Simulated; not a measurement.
Method: DFT PBE, scalar-relativistic, plane waves, PAW. All cells share a 420 eV cutoff and Γ-centred k meshes spaced at most about 0.3 Å⁻¹ (about 0.25 or finer for metals, 2π included). Spin is collinear.

All energies are static (0 K, no zero-point motion).

Two relaxed structures of VCrO₄:

A. (parallel moments up to 1.8 μB)

```
V Cr O
1.0
     4.13116    0.00000    0.00000
     0.00000    4.13116    0.00000
     0.00000    0.00000    4.13116
V Cr O
1 1 4
Direct
  0.00000 0.00000 0.00000
  0.50000 0.50000 0.50000
  0.75411 0.75411 0.75411
  0.24589 0.24589 0.75411
  0.24589 0.75411 0.24589
  0.75411 0.24589 0.24589
```

B. (parallel moments up to 1.9 μB)

```
V Cr O
1.0
     3.17708   -3.21316    0.00000
     3.17708    3.21316    0.00000
     0.00000    0.00000    2.87777
V Cr O
1 1 4
Direct
  0.00000 0.00000 0.00000
  0.50000 0.50000 0.50000
  0.19725 0.80275 0.50000
  0.80275 0.19725 0.50000
  0.30061 0.30061 0.00000
  0.69939 0.69939 0.00000
```

Question: Which form is favoured at zero pressure, and by what margin per atom?

Answer: B is lower, by 201 meV/atom. A has space group P-43m (No. 215), 11.8 Å³/atom and no gap on its mesh; B has V and Cr ordered on rutile sites, space group Cmmm (No. 65), 9.8 Å³/atom and no gap. Counting O atoms around Cr and V (those within 1.25 times the shortest such distance or 1.15 times the sum of covalent radii), A has V 4, Cr 4 and B has V 6, Cr 6. The denser one is the lower, and pressure would at first widen the difference. In A, around V lie 4 O at 1.76 Å; Cr is surrounded by 4 O at 1.82 Å; around O lie 1 V at 1.76 Å and 1 Cr at 1.82 Å. In B, V is surrounded by 6 O at 1.91–1.92 Å; around Cr lie 6 O at 1.92–1.95 Å; around O on a site of symmetry m2m lie 2 V at 1.92 Å and 1 Cr at 1.95 Å; 1 more site not described. Both come from invented guesses. The lowest form computed isn't among them: it has space group Cmcm (No. 63), 11.8 Å³/atom, is reached from a cell as deposited in COD and lies 65 meV/atom below the best shown.

In such compounds of Cr and V a zero gap at this level may well be an artefact, since no Hubbard U is applied. The magnetic state reached may not be the lowest. Cells relaxed within their symmetry can be saddle points. Some candidate types were left out of the draw beforehand, so a known form may be missing.
